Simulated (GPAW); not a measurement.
Runs of GPAW 26.7.0 on Ge. It takes space group I4_1/amd (No. 141, tetragonal). Conventional cell: a = 5.149 Å, b = 5.149 Å, c = 2.795 Å, α = 90.00°, β = 90.00°, γ = 90.00°. Around Ge (site symmetry -4m2) lie 6 Ge at 2.67 to 2.79 Å. This isn't the form of Ge at room conditions, which is diamond.

```csv
task,level,potentials or basis,cell,k mesh,cutoff (eV),maxiter,optimizer,fmax,max steps,band path,grid spacing,other keys,gap on the mesh (eV),pressure (GPa),relaxed volume (Å³/atom)
relaxation of cell and atoms,revPBE+D4,"the program's PAW data sets (release 1.2.1) made for this functional, pw",relaxed,8 × 8 × 8,600,150,BFGS,0.02 eV/Å,60,-,-,-,none,0.0,(a)
single point,PBE,"GPAW PAW data sets (gpaw-data 1.2.1), pw",as given,14 × 14 × 14,600,50,-,-,-,-,-,"several, not listed",none,2.9,-
relaxation of cell and atoms,RPBE,"the program's PAW data sets (release 1.2.1) made for this functional, pw",relaxed to -2 GPa,8 × 8 × 8,600,150,LBFGS,0.05 eV/Å,60,-,-,-,none,-2.1,-
relaxation of cell and atoms,LDA,"the program's PAW data sets (release 1.2.1) made for this functional, pw",relaxed,8 × 8 × 8,600,150,LBFGS,0.02 eV/Å,100,-,-,-,none,0.0,17.95
```

Alike in all rows: no spin polarisation; smearing fermi-dirac 0.05 eV.

Task: Estimate the missing entries.

Result: (a) 18.29.

Caveats: the real-space grid changes only in steps as the cell moves (some runs); pairwise dispersion overbinds metals, which lowers pressure and volume (some runs).

A k mesh can miss the band edges, and the runs leave out spin-orbit coupling on Ge.

A gap of «none» marks a metal or a gap under the smearing width.

Wall time of the runs with 2 atoms in the input: PBE single point, 60 s; revPBE+D4 cell relaxation, 97 s; LDA cell relaxation, 99 s; RPBE cell relaxation, 2.5 min. They ran on one thread of Arm Neoverse V1. This isn't a like-for-like benchmark. The hosts were shared, so the times are rough.
